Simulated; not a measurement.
## MnAlGe: computed DOS

```
Mn Al Ge
1.0
     3.91400    0.00000    0.00000
     0.00000    3.91400    0.00000
     0.00000    0.00000    5.93300
Mn Al Ge
2 2 2
Cartesian
  0.0000 0.0000 0.0000
  1.9570 1.9570 0.0000
  1.9570 0.0000 4.3133
  0.0000 1.9570 1.6197
  1.9570 0.0000 1.6612
  0.0000 1.9570 4.2718
```

The cell is COD entry 9008318, as deposited and not checked against the literature; nothing was relaxed.

Other magnetic orders may lie lower; this is the state that the run reached.

All numbers below come from DFT, PBE, all-electron LAPW, scalar-relativistic.

Sampling and basis: a Γ-centred 7×7×5 k mesh, Fermi–Dirac smearing of 0.05 eV, basis error target 1 meV/atom, spin-polarised from start moments Mn1 4, Mn2 4 μB, ending with a cell moment of 3.46 μB.

States per eV and cell, averaged over 0.4 eV, from -12.2 to 6.8 eV, with energies (bin centres) from the Fermi level; empty bins are left out. The partial columns, the largest 3 alone, are projections on Löwdin-orthogonalised atomic shells (those that the program's projection atoms carry: the occupied ones and, for some elements, an empty d or f shell; other empty shells have no column), summed over atoms of an element and both spins. Weights on diffuse s and p shells depend on that basis and aren't pure angular character.

```
E (eV)  spin-up  spin-down  Mn 3d  Ge 4p  Al 3p
 -12.1     0.00       0.00   0.00   0.00   0.00
 -11.7     0.15       0.15   0.00   0.01   0.03
 -11.3     0.32       0.31   0.00   0.04   0.11
 -10.9     0.37       0.37   0.01   0.05   0.16
 -10.5     0.50       0.50   0.01   0.07   0.24
 -10.1     0.75       0.75   0.03   0.10   0.38
  -9.7     0.84       0.84   0.05   0.08   0.43
  -9.3     1.34       1.35   0.11   0.08   0.64
  -8.9     0.73       0.72   0.08   0.03   0.25
  -7.3     0.17       0.11   0.01   0.13   0.01
  -6.9     0.63       0.47   0.08   0.45   0.06
  -6.5     1.28       0.95   0.23   0.81   0.16
  -6.1     1.63       1.44   0.45   1.05   0.34
  -5.7     0.73       1.00   0.33   0.57   0.21
  -5.3     0.65       0.67   0.30   0.38   0.20
  -4.9     0.77       0.64   0.31   0.42   0.26
  -4.5     1.04       0.94   0.44   0.67   0.44
  -4.1     1.77       0.91   0.80   0.91   0.61
  -3.7     2.06       1.34   1.20   1.09   0.73
  -3.3     2.44       1.70   1.69   1.26   0.81
  -2.9     2.93       1.94   2.36   1.34   0.79
  -2.5     2.88       2.11   2.58   1.37   0.71
  -2.1     2.94       2.86   3.76   1.07   0.62
  -1.7     4.75       1.86   4.81   0.86   0.58
  -1.3     3.86       2.17   4.82   0.52   0.36
  -0.9     2.36       2.62   3.45   0.64   0.53
  -0.5     1.02       0.81   1.17   0.28   0.22
  -0.1     0.63       1.88   1.80   0.24   0.27
   0.3     1.35       3.21   3.63   0.35   0.34
   0.7     2.13       3.94   4.58   0.63   0.47
   1.1     1.01       1.77   1.78   0.43   0.25
   1.5     1.24       2.43   2.12   0.68   0.38
   1.9     1.03       1.53   1.05   0.44   0.40
   2.3     1.69       1.50   0.85   0.51   0.70
   2.7     0.85       1.84   0.64   0.39   0.61
   3.1     1.48       1.06   0.46   0.47   0.57
   3.5     1.12       1.17   0.39   0.36   0.54
   3.9     1.66       1.54   0.47   0.48   0.84
   4.3     1.47       1.79   0.42   0.51   0.90
   4.7     1.76       1.55   0.36   0.61   0.91
   5.1     1.56       1.72   0.33   0.73   0.93
   5.5     1.29       1.61   0.29   0.64   0.75
   5.9     1.30       1.42   0.22   0.61   0.68
   6.3     1.62       1.54   0.19   0.67   0.85
   6.7     1.69       1.88   0.18   0.69   1.03
```

Task: Which of the resolved shells contributes most within 0.3 eV of the Fermi level?

Result: Mn 3d, with 73 % of all states there; Al 3p follows with 11 %.

Task: Where is the centre of the filled Mn 3d states between -14 eV and the top of the filled states?

Result: -2.18 eV from the Fermi level.

The run behind this (6 atoms in its input) took 58 s of wall time on 2 threads (processor not recorded). The program was a development build.
